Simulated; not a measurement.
# TlCl (Fm-3m): a series of runs

Aim: see how the results for TlCl move with the level of theory and the settings. Levels: LDA, PBE, PBEsol, RPBE. Tasks: band structure.

Everything below comes from runs of the program. Logs are shortened: lines on timing, memory, paths and dates and some standing lists are left out, and cuts for length are marked.

**1. Starting point**

It takes space group Fm-3m (No. 225, cubic). The conventional cell has a = 6.439 Å, b = 6.439 Å, c = 6.439 Å, α = 90.00°, β = 90.00°, γ = 90.00°. Around Tl (site symmetry m-3m) lie 6 Cl at 3.22 Å. Cl (site symmetry m-3m) is surrounded by 6 Tl at 3.22 Å.

The cell comes from a database or a generator and needn't be the stable form of this composition.

**2. Band structure, LDA**

Input file input.yaml:

```yaml
crystal:
  lattice:
    - [0.0, 3.2195507644, 3.2195507644]
    - [3.2195507644, 0.0, 3.2195507644]
    - [3.2195507644, 3.2195507644, 0.0]
  atoms:
    - { symbol: Tl, position: [0.0, 0.0, 0.0] }
    - { symbol: Cl, position: [0.5, 0.5, 0.5] }
hamiltonian:
  xc: lda
  pseudopotentials: { kind: paw }
kpoints:
  mp_grid: { grid: [7, 7, 7] }
  band_path:
    path:
      - [[0.0, 0.0, 0.0], [0.5, 0.0, 0.5], [0.5, 0.25, 0.75], [0.375, 0.375, 0.75], [0.0, 0.0, 0.0], [0.5, 0.5, 0.5], [0.625, 0.25, 0.625], [0.5, 0.25, 0.75], [0.5, 0.5, 0.5], [0.375, 0.375, 0.75]]
      - [[0.625, 0.25, 0.625], [0.5, 0.0, 0.5]]
    npoints: 14
scf:
  occupations: { method: fermi_dirac, width: 0.05 }
  n_extra_bands: 6
output:
  forces: true
  stress: true
  eigenvalues: true
  fatbands: true
```

Potentials or basis: built-in PAW.

On the command line:

```
> dft run input.yaml --threads 2 --pin off --max-ram 5632MiB --backend cpu --events-out ev --progress --plain --runs-dir out
```

Standard output:

```text
Warning: RAYON_NUM_THREADS=2 ignored (pool sized by the plan → 2); use --threads N
scf.n_extra_bands = 6 over 10 filled bands (N_el = 20.0): the run solves 16 bands
Engine: dft, aarch64-unknown-linux-gnu
Pseudopotentials: kind: paw
Pseudopotential: Tl, paw, valence charge 13, recommended cutoff 420 eV (normal), Tl.paw
Pseudopotential: Cl, paw, valence charge 7, recommended cutoff 420 eV (normal), Cl.paw
Functional definition: SPW92
  exchange = slater_x
  correlation = pw_c
Crystal: 2 atoms, lattice volume = 66.745 Å³
Basis set: ecut = 420 eV, 1291 PW (Γ)
Bands: 16, of which v1, the nominal top of the filled ones, is band 10 counted from 1 (9 counted from 0)
Symmetry: 48 space group operations
Space group: Fm-3m (ITA 225), of the structure as read, at distance tolerance 4.1e-5 Å
k-points: 20 of 343
Non-local potential: Tl, projectors of the file, l = 0: 2, l = 1: 2, l = 2: 2, l = 3: 1
Non-local potential: Cl, projectors of the file, l = 0: 2, l = 1: 2, l = 2: 2
PAW form: soft (Blöchl's): semilocal exchange-correlation on the pseudo side does not see the compensation charge
PAW frozen core: Tl, regenerated for the run's functional, and the local potential with it (the file was generated under x = pbe(κ = 0.804, μ = 0.2195149727645171), c = pbe(β = 0.06672455060314922))
PAW frozen core: Cl, regenerated for the run's functional, and the local potential with it (the file was generated under x = pbe(κ = 0.804, μ = 0.2195149727645171), c = pbe(β = 0.06672455060314922))
PAW one-centre angular grid: Tl, 590 points (default); XC on 64 Gauss nodes
PAW one-centre angular grid: Cl, 110 points (default); XC on 64 Gauss nodes
Initial density: superposition of atomic densities (neutral atoms: chi_scale 0, normalization atom), corrected by the library's trained network
Initial wavefunctions: pseudopotential atomic-orbital guess
Functional: x = slater, c = lda
SCF iter   1: F=—  HF=-12192.354665 eV  |F-HF|=—  |Δ(HF+E_count)|=         —  Δρ=5.93e-3  dr2=3.59e-2  ethr=1.77e-3  ⟨swp⟩=5.8  Hψ=1702  notcnv=0  defer=3
preconditioner: auto → none  [insulator: Δε(μ)=2.354 eV  Ē_g=14.525 eV  σ=0.050 eV  W_gap=1.00  n_scr=14 (ndim 8)  ℏωp=20.3 eV  f_vac=0.074  D(μ)=0.00/eV (n_scr^D=0)  ε∞_Penn≈3.0]
SCF iter   2: F=—  HF=-12192.341438 eV  |F-HF|=—  |Δ(HF+E_count)|=   1.32e-2  Δρ=2.67e-3  dr2=3.69e-3  ethr=1.79e-4  ⟨swp⟩=2.0  Hψ=621  notcnv=0  defer=35
SCF iter   3: F=—  HF=-12192.340323 eV  |F-HF|=—  |Δ(HF+E_count)|=   1.12e-3  Δρ=9.66e-4  dr2=4.97e-4  ethr=1.84e-5  ⟨swp⟩=2.0  Hψ=485  notcnv=0  defer=35
SCF iter   4: F=—  HF=-12192.340177 eV  |F-HF|=—  |Δ(HF+E_count)|=   1.46e-4  Δρ=3.55e-4  dr2=5.89e-5  ethr=2.49e-6  ⟨swp⟩=1.0  Hψ=285  notcnv=0  defer=35
SCF iter   5: F=—  HF=-12192.340160 eV  |F-HF|=—  |Δ(HF+E_count)|=   1.66e-5  Δρ=5.71e-5  dr2=1.18e-6  ethr=2.95e-7  ⟨swp⟩=2.0  Hψ=467  notcnv=0  defer=35
SCF iter   6: F=-12192.340160 eV  HF=-12192.340160 eV  |F-HF|=6.75e-10  |Δ(HF+E_count)|=   3.18e-7  Δρ=6.68e-6  dr2=1.52e-8  ethr=5.00e-10  ⟨swp⟩=8.3  Hψ=1487  notcnv=0
SCF 1 converged in 6 iterations: F = -12192.340160 eV  dr2 = 1.52e-8
NSCF: frozen V_eff on 142 k-points
SCF converged after 6 iterations
Free energy (F): -12192.340160 eV
Harris-Foulkes:  -12192.340160 eV  (|F-HF|=6.75e-10)
Internal energy: -12192.340160 eV  (E = F + TS)
E sigma→0 (E₀):  -12192.340160 eV
Fermi energy:    4.478536 eV
--- Per-component energies (eV) ---
  E_band       = -76.266873
  E_kinetic    = 490.715460
  E_local      = -1355.476414  (includes V_loc(G=0)·N_el)
  E_nonlocal   = 352.309172
  E_hartree    = 484.368738
  E_xc         = -333.996566
  E_vxc        = -263.163502  (∫ρ·V_xc dr)
  E_paw        = -10490.965432  (= ΣΔE_a)
  E_vpaw       = -269.392263  (= ΣTr[D̂ρ^β])
  E_aug_tail   = 0.000132  (compensation charges beyond the density's cutoff)
  E_ewald      = -1339.344180
  E_core_change = 0.048931  (= ΣΔE_core)
  E_smearing   = -0.000000  (= −TS)
  E_closure    = -0.000000  (closes the sum)
  Σ components = -12192.340160   (vs F -12192.340160, Δ=0.00e0)
--- Forces (eV/Å), atoms counted from 1 ---
  atom   1  Tl    -0.00000000    -0.00000000     0.00000000
  atom   2  Cl     0.00000000    -0.00000000    -0.00000000
  max |Σ_I F_I| component: 1.94e-29 eV/Å
--- Stress (GPa, compression-positive) ---
       -2.534507      -0.000000      -0.000000
        0.000000      -2.534507      -0.000000
        0.000000       0.000000      -2.534507
  P = ⅓ Tr σ = -2.5345 GPa (-25.345 kbar)
--- Band table (eV; the first three rows and the last of 20) ---
  k-point 0: bands = ["-10.3697", "-6.3453", "-6.3453", "-6.3453", "-6.3302", "-6.3302", "-0.7951", "1.5564", "1.5564", "1.5564", "10.1158", "10.1158", "10.1158", "12.0618", "12.0618", "12.0618"]
  k-point 1: bands = ["-10.3376", "-6.3454", "-6.3440", "-6.3440", "-6.3316", "-6.3316", "-1.0365", "1.5864", "1.5864", "1.8950", "8.6829", "9.4987", "9.4987", "11.8000", "12.4489", "12.4489"]
  k-point 2: bands = ["-10.2635", "-6.3595", "-6.3595", "-6.3465", "-6.3158", "-6.3158", "-1.4503", "1.6579", "1.6579", "2.5922", "6.9040", "8.5795", "8.5795", "11.7971", "13.3210", "13.3210"]
  k-point 19: bands = ["-10.1999", "-6.3444", "-6.3357", "-6.3218", "-6.2898", "-6.2446", "-0.9960", "0.6162", "0.9869", "2.4071", "7.3561", "8.1825", "8.4056", "12.3024", "13.5732", "15.7628"]
```

Wall time 3.3 s (2 threads of Arm Neoverse V1, shared host); peak memory 0.32 GiB.

What came out:

```
Free energy             : -12192.3402 eV
Pressure                : -2.5 GPa
Band gap along the path : 2.17 eV, direct
```

Levels at the corners of the path, in eV from the valence-band top:
```csv
point,band 8,band 9,band 10,band 11,band 12,band 13
Γ,-1.80,-1.80,-1.80,6.76,6.76,6.76
X,-3.09,-2.28,-2.28,4.83,6.07,6.07
W,-2.69,-2.69,-0.92,4.21,4.86,4.86
K,-2.86,-2.04,-1.36,4.18,4.79,5.41
Γ,-1.80,-1.80,-1.80,6.76,6.76,6.76
L,-1.63,-1.63,0.00,2.17,4.59,4.59
U,-2.86,-2.04,-1.36,4.18,4.79,5.41
W,-2.69,-2.69,-0.92,4.21,4.86,4.86
L,-1.63,-1.63,0.00,2.17,4.59,4.59
K,-2.86,-2.04,-1.36,4.18,4.79,5.41
U,-2.86,-2.04,-1.36,4.18,4.79,5.41
X,-3.09,-2.28,-2.28,4.83,6.07,6.07
```

Caveat: spin-orbit coupling is left out, which moves the levels of the heavy elements; the PAW data sets come from PBE, with cores solved anew for the run's functional, which leaves a small shift of forces and pressure.

**3. Band structure, PBE**

input.yaml: that of step 2 with these lines changed.

```diff
@@ -9,3 +9,3 @@
 hamiltonian:
-  xc: lda
+  xc: pbe
   pseudopotentials: { kind: paw }
@@ -25,2 +25,6 @@
   eigenvalues: true
-  fatbands: true
+  fatbands: false
+  write_density: true
+  write_potential: true
+  elf: true
+  volumetric_format: npy
```

Potentials or basis: built-in PAW.

On the command line:

```
> dft run input.yaml --threads 2 --pin off --max-ram 5632MiB --backend cpu --events-out ev --progress --plain --runs-dir out
```

It took 2.5 s on 2 threads of Arm Neoverse V1, shared host; peak memory 0.34 GiB.

Results (log left out):

| Quantity | Value |
| --- | --- |
| Free energy | -12525.6959 eV |
| Pressure | 0.9 GPa |
| Band gap on the k mesh | 2.72 eV, direct |
| Band gap along the path | 2.42 eV, direct |

Levels at the corners of the path, in eV from the valence-band top:
| point | band 7 | band 8 | band 9 | band 10 | band 11 | band 12 | band 13 | band 14 |
| --- | --- | --- | --- | --- | --- | --- | --- | --- |
| Γ | -4.00 | -1.84 | -1.84 | -1.84 | 6.91 | 6.91 | 6.91 | 8.91 |
| X | -3.51 | -3.04 | -2.29 | -2.29 | 5.00 | 6.23 | 6.23 | 6.51 |
| W | -4.13 | -2.67 | -2.67 | -0.93 | 4.41 | 5.05 | 5.05 | 9.79 |
| K | -4.21 | -2.83 | -2.05 | -1.34 | 4.38 | 4.98 | 5.57 | 8.22 |
| Γ | -4.00 | -1.84 | -1.84 | -1.84 | 6.91 | 6.91 | 6.91 | 8.91 |
| L | -5.00 | -1.67 | -1.67 | 0.00 | 2.42 | 4.77 | 4.77 | 9.45 |
| U | -4.21 | -2.83 | -2.05 | -1.34 | 4.38 | 4.98 | 5.57 | 8.22 |
| W | -4.13 | -2.67 | -2.67 | -0.93 | 4.41 | 5.05 | 5.05 | 9.79 |
| L | -5.00 | -1.67 | -1.67 | 0.00 | 2.42 | 4.77 | 4.77 | 9.45 |
| K | -4.21 | -2.83 | -2.05 | -1.34 | 4.38 | 4.98 | 5.57 | 8.22 |
| U | -4.21 | -2.83 | -2.05 | -1.34 | 4.38 | 4.98 | 5.57 | 8.22 |
| X | -3.51 | -3.04 | -2.29 | -2.29 | 5.00 | 6.23 | 6.23 | 6.51 |

Caveat: the k mesh misses the band edges, so the gap on the mesh is wider than the one along the path; spin-orbit coupling is left out, which as a rule narrows the gap of such compounds by several tenths of an eV.

**4. Band structure, PBEsol**

input.yaml: that of step 3 with these lines changed.

```diff
@@ -9,3 +9,3 @@
 hamiltonian:
-  xc: pbe
+  xc: pbesol
   pseudopotentials: { kind: paw }
```

Potentials or basis: built-in PAW.

On the command line:

```
> dft run input.yaml --threads 2 --pin off --max-ram 5632MiB --backend cpu --events-out ev --progress --plain --runs-dir out
```

Standard output:

```text
Warning: RAYON_NUM_THREADS=2 ignored (pool sized by the plan → 2); use --threads N
scf.n_extra_bands = 6 over 10 filled bands (N_el = 20.0): the run solves 16 bands
[... 4 set-up lines as earlier in the session ...]
Functional definition: PBEsol
  exchange = pbesol_x
  correlation = pbesol_c
Crystal: 2 atoms, lattice volume = 66.745 Å³
Basis set: ecut = 420 eV, 1291 PW (Γ), exchange–correlation on 64×64×64 points (8 copies of the dense FFT grid, shifted against one another)
Bands: 16, of which v1, the nominal top of the filled ones, is band 10 counted from 1 (9 counted from 0)
[... 2 set-up lines as earlier in the session ...]
k-points: 20 of 343
[... 32 lines left out ...]
  E_xc         = -334.536380
  E_vxc        = -262.835724  (∫ρ·V_xc dr)
  E_paw        = -10656.717611  (= ΣΔE_a)
  E_vpaw       = -266.886492  (= ΣTr[D̂ρ^β])
  E_aug_tail   = 0.000128  (compensation charges beyond the density's cutoff)
  E_ewald      = -1339.344180
  E_core_change = 0.116697  (= ΣΔE_core)
  E_smearing   = -0.000000  (= −TS)
  E_closure    = -0.000000  (closes the sum)
  Σ components = -12358.318146   (vs F -12358.318146, Δ=0.00e0)
--- Forces (eV/Å), atoms counted from 1 ---
  atom   1  Tl    -0.00000000    -0.00000000    -0.00000000
  atom   2  Cl     0.00000000    -0.00000000     0.00000000
  max |Σ_I F_I| component: 1.81e-29 eV/Å
--- Stress (GPa, compression-positive) ---
       -1.019853      -0.000000      -0.000000
       -0.000000      -1.019853       0.000000
       -0.000000       0.000000      -1.019853
  P = ⅓ Tr σ = -1.0199 GPa (-10.199 kbar)
--- Band table (eV; the first three rows and the last of 20) ---
  k-point 0: bands = ["-10.2140", "-6.1566", "-6.1566", "-6.1566", "-6.1374", "-6.1374", "-0.4769", "1.7538", "1.7538", "1.7538", "10.4429", "10.4429", "10.4429", "12.3643", "12.3643", "12.3643"]
  k-point 1: bands = ["-10.1829", "-6.1566", "-6.1541", "-6.1541", "-6.1399", "-6.1399", "-0.7315", "1.7833", "1.7833", "2.1074", "9.0149", "9.8198", "9.8198", "12.1382", "12.7499", "12.7499"]
  k-point 2: bands = ["-10.1113", "-6.1674", "-6.1674", "-6.1575", "-6.1266", "-6.1266", "-1.1591", "1.8534", "1.8534", "2.8223", "7.2396", "8.8975", "8.8975", "12.1498", "13.6170", "13.6170"]
  k-point 19: bands = ["-10.0498", "-6.1543", "-6.1441", "-6.1335", "-6.1024", "-6.0537", "-0.7057", "0.8403", "1.2045", "2.6297", "7.6837", "8.5027", "8.7249", "12.6286", "13.8894", "16.0471"]
```

rho_z.tsv:

```text
# z_ang	rho[e/angstrom^3]
# format = dft-planar-average/11
# lattice	0.000000000	3.219550764	3.219550764
# lattice	3.219550764	0.000000000	3.219550764
# lattice	3.219550764	3.219550764	0.000000000
# sites	2
# site	81	0.000000000	0.000000000	0.000000000
# site	17	3.219550764	3.219550764	3.219550764
0.000000	5.810846e-1
0.142285	5.610241e-1
0.284571	5.071088e-1
0.426856	4.337207e-1
0.569142	3.555444e-1
0.711427	2.838115e-1
[... 24 lines left out ...]
4.268562	5.071088e-1
4.410847	5.610241e-1
```

Run time: 2.5 s. Hardware: 2 threads of Arm Neoverse V1, shared host; peak memory 0.34 GiB.

What came out:

| Quantity | Value |
| --- | --- |
| Free energy | -12358.3181 eV |
| Pressure | -1.0 GPa |
| Band gap along the path | 2.28 eV, direct |

Levels at the corners of the path, in eV from the valence-band top:
| point | band 8 | band 9 | band 10 | band 11 | band 12 | band 13 |
| --- | --- | --- | --- | --- | --- | --- |
| Γ | -1.84 | -1.84 | -1.84 | 6.85 | 6.85 | 6.85 |
| X | -3.09 | -2.30 | -2.30 | 4.91 | 6.16 | 6.16 |
| W | -2.70 | -2.70 | -0.93 | 4.31 | 4.95 | 4.95 |
| K | -2.87 | -2.07 | -1.36 | 4.27 | 4.88 | 5.49 |
| Γ | -1.84 | -1.84 | -1.84 | 6.85 | 6.85 | 6.85 |
| L | -1.67 | -1.67 | 0.00 | 2.28 | 4.68 | 4.68 |
| U | -2.87 | -2.07 | -1.36 | 4.27 | 4.88 | 5.49 |
| W | -2.70 | -2.70 | -0.93 | 4.31 | 4.95 | 4.95 |
| L | -1.67 | -1.67 | 0.00 | 2.28 | 4.68 | 4.68 |
| K | -2.87 | -2.07 | -1.36 | 4.27 | 4.88 | 5.49 |
| U | -2.87 | -2.07 | -1.36 | 4.27 | 4.88 | 5.49 |
| X | -3.09 | -2.30 | -2.30 | 4.91 | 6.16 | 6.16 |

Caveat: spin-orbit coupling is left out, which moves the levels of the heavy elements; the PAW data sets come from PBE, with cores solved anew for the run's functional, which leaves a small shift of forces and pressure.

**5. Band structure, RPBE**

input.yaml: that of step 4 with these lines changed.

```diff
@@ -9,3 +9,3 @@
 hamiltonian:
-  xc: pbesol
+  xc: rpbe
   pseudopotentials: { kind: paw }
```

On the command line:

```
> dft run input.yaml --threads 2 --pin off --max-ram 5632MiB --backend cpu --events-out ev --progress --plain --runs-dir out
```

Run time: 2.6 s. Hardware: 2 threads of Arm Neoverse V1, shared host; peak memory 0.34 GiB.

It converged, with:

```
Free energy             : -12544.5247 eV
Pressure                : 2.7 GPa
Band gap on the k mesh  : 2.92 eV, direct
Band gap along the path : 2.63 eV, direct
```

Levels at the corners of the path, in eV from the valence-band top:
| point | band 8 | band 9 | band 10 | band 11 | band 12 | band 13 |
| --- | --- | --- | --- | --- | --- | --- |
| Γ | -1.83 | -1.83 | -1.83 | 7.00 | 7.00 | 7.00 |
| X | -2.98 | -2.26 | -2.26 | 5.17 | 6.35 | 6.35 |
| W | -2.62 | -2.62 | -0.93 | 4.54 | 5.23 | 5.23 |
| K | -2.78 | -2.04 | -1.31 | 4.55 | 5.14 | 5.68 |
| Γ | -1.83 | -1.83 | -1.83 | 7.00 | 7.00 | 7.00 |
| L | -1.67 | -1.67 | 0.00 | 2.63 | 4.88 | 4.88 |
| U | -2.78 | -2.04 | -1.31 | 4.55 | 5.14 | 5.68 |
| W | -2.62 | -2.62 | -0.93 | 4.54 | 5.23 | 5.23 |
| L | -1.67 | -1.67 | 0.00 | 2.63 | 4.88 | 4.88 |
| K | -2.78 | -2.04 | -1.31 | 4.55 | 5.14 | 5.68 |
| U | -2.78 | -2.04 | -1.31 | 4.55 | 5.14 | 5.68 |
| X | -2.98 | -2.26 | -2.26 | 5.17 | 6.35 | 6.35 |

Caveat: the k mesh misses the band edges, so the gap on the mesh is wider than the one along the path; spin-orbit coupling is left out, which as a rule narrows the gap of such compounds by several tenths of an eV; the PAW data sets come from PBE, with cores solved anew for the run's functional, which leaves a small shift of forces and pressure.

**6. Summary**

| level | gap on the mesh (eV) | pressure (GPa) |
| --- | --- | --- |
| LDA | - | -2.5 |
| PBE | 2.72 | 0.9 |
| PBEsol | - | -1.0 |
| RPBE | 2.92 | 2.7 |

Alike in all rows: task band structure; potentials or basis built-in PAW; no spin polarisation; cell as given; k mesh 7 × 7 × 7; cutoff (eV) 420; smearing fermi-dirac 0.05 eV.

The pressure there spans -2.5 GPa (LDA) to 2.7 GPa (RPBE); a positive pressure means that this level wants a larger cell, a negative one a smaller.

Caveats: the PAW data sets come from PBE, with cores solved anew for the run's functional, which leaves a small shift of forces and pressure (some runs); spin-orbit coupling is left out, which moves the levels of the heavy elements (some runs); the k mesh misses the band edges, so the gap on the mesh is wider than the one along the path (some runs); spin-orbit coupling is left out, which as a rule narrows the gap of such compounds by several tenths of an eV (some runs).

Absolute energies hang on the potentials; compare differences alone.
